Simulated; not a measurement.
Molecular dynamics on a 1×1×1 supercell (7 atoms) of WBr6 (R-3), relaxed with r2SCAN+rVV10. Forces come from r2SCAN in a PAW code: a Langevin thermostat at fixed volume, 800 K, steps of 1 fs. Spin polarisation is off, nuclei are classical, and the run is far too short for thermal averages.

```yaml
crystal:
  lattice:
    - [3.1913847568, 1.8425468484, 5.8336557081]
    - [-3.1913847568, 1.8425468484, 5.8336557081]
    - [0.0, -3.6850936968, 5.8336557081]
  atoms:
    - { symbol: W, position: [0.0, 0.0, 0.0] }
    - { symbol: Br, position: [0.2353644482, 0.6062195194, 0.9155346796] }
    - { symbol: Br, position: [0.9155346796, 0.2353644482, 0.6062195194] }
    - { symbol: Br, position: [0.6062195194, 0.9155346796, 0.2353644482] }
    - { symbol: Br, position: [0.7646355518, 0.3937804806, 0.0844653204] }
    - { symbol: Br, position: [0.0844653204, 0.7646355518, 0.3937804806] }
    - { symbol: Br, position: [0.3937804806, 0.0844653204, 0.7646355518] }
kpoints:
  mp_grid: { grid: [4, 4, 4] }
hamiltonian:
  xc: r2scan
scf:
  occupations: { method: fermi_dirac, width: 0.069 }
md:
  ensemble: nvt_langevin
  temperature: 800
  timestep: 1.0
  n_steps: 20
  initial_velocities: maxwell_boltzmann
  seed: 1918
```

Run as `dft run input.yaml --threads 4 --pin off --max-ram 4608MiB --backend cpu --events-out ev --progress --plain --runs-dir out`.

Question: What wall time did it need on 4 threads of Arm Neoverse N1, on a shared host, and how much host memory at the peak?

Answer: About 6.2 min, with a peak of 1.3 GiB.

```tsv
step	t (fs)	T (K)	free energy F from step 0 (meV/atom)	kinetic energy (meV/atom)	largest force (eV/Å)
0	0	686	0.0	88.6	0.02
1	1	679	0.1	87.8	0.07
2	2	575	0.2	74.3	0.12
3	3	556	0.4	71.9	0.16
4	4	517	0.7	66.8	0.21
5	5	568	1.1	73.4	0.26
6	6	614	1.5	79.4	0.31
7	7	609	2.1	78.7	0.36
8	8	718	2.8	92.8	0.42
9	9	676	3.6	87.3	0.47
10	10	594	4.5	76.8	0.53
11	11	688	5.4	88.9	0.58
12	12	704	6.5	91.0	0.63
13	13	640	7.5	82.7	0.67
14	14	663	8.5	85.6	0.71
15	15	643	9.6	83.1	0.74
16	16	731	10.9	94.5	0.77
17	17	688	12.2	88.9	0.81
18	18	733	13.6	94.7	0.84
19	19	799	15.2	103.2	0.87
20	20	778	16.8	100.6	0.90
```

The temperature starts at 686 K, is lowest at step 4 (517 K, 4 fs) and ends at 778 K. The first value is 6/7 of the setting, since velocities are drawn without the motion of the centre of mass and T is counted over all atoms. By the last step the atoms have moved 0.08 Å in the root mean square, the drift of the whole cell taken out, 0.11 Å at most.

Positions (Å) and forces (eV/Å) at step 20:
```
W   -0.005  -0.045   0.046     0.027   0.610  -0.447
Br  -1.190  -1.722  10.238    -0.266  -0.235   0.213
Br   2.133  -0.119  10.258     0.203  -0.350   0.318
Br  -0.929   1.877  10.232     0.019   0.496   0.279
Br   1.166   1.846   7.290     0.457  -0.010  -0.270
Br  -2.194   0.055   7.209     0.137   0.125   0.173
Br   1.100  -1.908   7.259    -0.576  -0.636  -0.266
```
